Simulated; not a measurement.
What is wrong with this input? (In$_{2}$GaAs$_{3}$)

The input below was meant for crystalline In$_{2}$GaAs$_{3}$, with PBEsol, plane waves and PAW.

```yaml
crystal:
  lattice:
    - [-2.140184, 2.140184, 9.060064]
    - [2.140184, -2.140184, 9.060064]
    - [2.140184, 2.140184, -9.060064]
  atoms:
    - { symbol: In, position: [0.336756, 0.336756, 0.0] }
    - { symbol: In, position: [0.663244, 0.663244, 0.0] }
    - { symbol: Ga, position: [0.0, 0.0, 0.0] }
    - { symbol: As, position: [0.25, 0.75, 0.5] }
    - { symbol: As, position: [0.575475, 0.075475, 0.5] }
    - { symbol: As, position: [0.924525, 0.424525, 0.5] }
basis:
  ecutwfc: 420
kpoints:
  mp_grid: { grid: [12, 12, 12] }
hamiltonian:
  xc: pbesol
scf:
  occupations: { method: gaussian, width: 0.1 }
output:
  forces: true
  stress: true
  eigenvalues: true
magnetization:
  spin_orbit: true
```

Command:

```bash
dft run input.yaml --threads 1 --pin off --max-ram 2560MiB --backend cpu --events-out ev --progress --plain --runs-dir out
```

From the log:

```text
Error: inconsistent input (magnetization.spin_orbit, magnetization.noncollinear): true requires noncollinear: true — spin–orbit coupling acts on 2-spinor wavefunctions; set both flags
```

Problem. Which fault does the input hold?
A. A Hubbard U on a shell that the atom lacks
B. Fixed occupations on a metal
C. A cutoff meant in rydberg typed as eV
D. Spin-orbit coupling without non-collinear spin
E. Too few SCF iterations allowed

Solution. D. The coupling acts on two-component spinors. The cure is the spin-orbit key removed, as no coupling was intended (to keep it, non-collinear spin must be switched on).

Fix:

```diff
-magnetization:
-  spin_orbit: true
```

Result of the mended run: a largest force of 0.044 eV/Å, a pressure of -2.69 GPa.

Time of the mended run: 5.7 min on 1 thread of Intel(R) Xeon(R) Processor @ 2.50GHz (Skylake/Cascade Lake) (shared host), peak memory 1.1 GiB.

The bands only touch here, so at this level the crystal is a zero-gap semiconductor or semimetal, not an ordinary metal; spin–orbit coupling, left out, can open or move such a gap.